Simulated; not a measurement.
TiPd:

```
CELL_PARAMETERS angstrom
3.18000 0.00000 0.00000
0.00000 3.18000 0.00000
0.00000 0.00000 3.18000
ATOMIC_POSITIONS crystal
Pd 0.00000 0.00000 0.00000
Ti 0.50000 0.50000 0.50000
```

| Quantity | Value |
| --- | --- |
| Program | unnamed code |
| Task | relaxation of cell and atoms |
| Functional | revPBE |
| Dispersion | D3(BJ) |
| Potentials or basis | built-in PAW |
| Cutoff | 420 eV (not typed: the program's choice for these potentials) |
| k mesh | 8 × 8 × 8 |
| Occupations | fermi-dirac, width 0.05 eV |
| Spin | no spin polarisation |

At the start: volume 16.08 Å³/atom.

Where does the relaxation end?

It ends after 4 steps and the volume is 15.03 Å³/atom (-6.5 %); space group Pm-3m (No. 221, to 0.05 Å).

The path:
```csv
step,energy change (eV),largest force (eV/Å),volume (Å³)
1,0.0000,0.0000,32.16
2,-0.0708,0.0000,30.30
3,-0.0721,0.0000,30.05
4,-0.0711,0.0000,30.05
```

Final structure:
```
Pd Ti
1.0
     3.10909    0.00000    0.00000
     0.00000    3.10909    0.00000
     0.00000    0.00000    3.10909
Pd Ti
1 1
Direct
  0.00000 0.00000 0.00000
  0.50000 0.50000 0.50000
```

Caveat: the plane-wave basis is chosen anew once the cell has moved, so the energies of steps on either side of that aren't comparable; pairwise dispersion overbinds metals, which lowers pressure and volume; the PAW data sets come from PBE, with cores solved anew for the run's functional, which leaves a small shift of forces and pressure.

Time and hardware: the revPBE+D3(BJ) cell relaxation behind this (2 atoms in its input) took 1.3 s of wall time on 2 threads of AMD EPYC 9R45 (Zen 5), with a peak memory of 0.39 GiB. The command was `dft run input.yaml --threads 2 --pin off --max-ram 5632MiB --backend cpu --events-out ev --progress --plain --runs-dir out`. The host was shared with other jobs. The program was a development build.
